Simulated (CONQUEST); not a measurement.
AgCl (Chlorargyrite) under changes of volume

One of the cells (20.458 Å³/atom); the others are scaled copies at fixed shape and fractional positions:

```
Ag Cl
1.0
     3.86787    0.00000    0.00000
     0.00000    3.86787    0.00000
     0.00000    0.00000    5.47000
Ag Cl
2 2
Cartesian
  0.0000 0.0000 0.0000
  1.9339 1.9339 2.7350
  0.0000 0.0000 2.7350
  1.9339 1.9339 0.0000
```

```yaml
Program: CONQUEST 1.3
Functional: PBEsol
Potentials_or_basis: PseudoDojo NC PBEsol, DZP, grid of 40 × 40 × 60 points
k_mesh: 7 × 7 × 5
Occupations: fermi-dirac, width 0.05 eV
Spin: no spin polarisation
```

```csv
volume (Å³/atom),energy over the lowest point (meV/atom),pressure (GPa),gap on the mesh (eV)
19.231,?,?,?
19.640,10.33,3.0,1.02
20.049,3.94,1.9,1.01
20.458,0.52,0.8,1.01
20.868,0.00,-0.4,1.01
21.277,2.17,-1.3,1.00
21.686,6.70,-2.2,1.00
```

Question: What does the run at 19.231 Å³/atom give?

Answer: Energy over the lowest point 19.78 meV/atom; pressure 4.7 GPa; gap on the mesh 1.04 eV.

Worked out: A Birch-Murnaghan fit of order 3 (a polynomial in V^(-2/3)) to the other rows has its minimum at 20.74 Å³/atom with B0 = V·E''(V) = 54 GPa (rough, since the energies scatter). It gives 20.06 meV/atom at 19.231 Å³/atom, against the run's 19.78, and -dE/dV = 4.5 GPa, against 4.7. A straight line through the other rows of the gap, of slope -0.188 eV per unit of ln V, extrapolates to 1.02 eV, against the run's 1.04.

Energies are extrapolated to zero smearing.

Caveats: an odd mesh through Γ misses points on the zone boundary, where band edges often lie; the basis of atomic orbitals isn't converged, which shifts pressures, moduli and gaps; the run breaks the cell's symmetry a little (some runs). Spin-orbit coupling on Ag is left out.

Cost: 7 timed runs behind this (PBEsol equation of state) took 51 to 63 s of wall time each (median 61 s), on one thread of AMD EPYC 7R43 (Zen 3). Launch command: `OMP_NUM_THREADS=1 Conquest`. The hosts were shared with other jobs.
